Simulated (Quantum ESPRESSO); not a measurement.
The system is SnS2 (Berndtite-2T).

```
CELL_PARAMETERS angstrom
3.63900 0.00000 0.00000
-1.81950 3.15147 0.00000
0.00000 0.00000 5.86800
ATOMIC_POSITIONS crystal
Sn 0.00000 0.00000 0.00000
S 0.66667 0.33333 0.75000
S 0.33333 0.66667 0.25000
```

```yaml
Program: Quantum ESPRESSO 7.5
Task: phonon dispersion
Functional: PBEsol
Potentials_or_basis: PseudoDojo 0.4.1 SR PBEsol standard
Cutoff: 980 eV
Density_cutoff: 3918 eV
k_mesh: 4 × 4 × 2, shifted
Occupations: fermi-dirac, width 0.05 eV
Spin: no spin polarisation
Mixing_beta: 0.5
Most_SCF_iterations: 120
SCF_threshold: 6e-10 Ry
q_mesh: 2 × 2 × 2
```

The cell and the atoms were relaxed first, to 23.53 Å³/atom (a = 3.674 Å, b = 3.674 Å, c = 6.039 Å, α = 90.00°, β = 90.00°, γ = 120.00°), and the response was taken there.

```xyz
3
Lattice="3.6741 0.0000 0.0000 -1.8371 3.1819 0.0000 0.0000 0.0000 6.0391" Properties=species:S:1:pos:R:3 pbc="T T T"
Sn    0.0000    0.0000    0.0000
S     1.8371    1.0606    4.5745
S     0.0000    2.1213    1.4646
```

The first run showed a gap, so the response started from a second, tighter run with fixed occupations.

Question: Is this structure dynamically stable at this level, and how far does the spectrum reach?

Answer: Yes, as far as this q mesh shows: no mode on the path is imaginary. The highest frequency is 348 cm⁻¹.

Phonon frequencies at the corners of the path (cm⁻¹, interpolated; i marks imaginary ones):
| point | frequencies |
| --- | --- |
| Γ | 0 0 0 195 195 202 293 299 335 |
| M | 71 93 163 167 236 245 276 294 301 |
| K | 15 147 147 225 225 240 264 289 289 |
| A | 19 19 23 190 190 208 208 298 348 |
| L | 71 92 164 175 233 243 271 295 301 |
| H | 31 147 147 223 223 241 261 290 290 |

A q mesh this small can miss soft modes between its points.

Caveat: the k mesh is coarse (spacing up to 0.54 Å⁻¹), so the values aren't converged; the layers were relaxed without a dispersion term, so their spacing and the soft interlayer modes are unreliable; this functional lacks dispersion, which binds the layers, so the pressure and a relaxed spacing across them are unreliable.

Run time: the Quantum ESPRESSO run behind this took 33 min on one thread of Arm Neoverse N1. The host was shared with other jobs, which can slow a run.
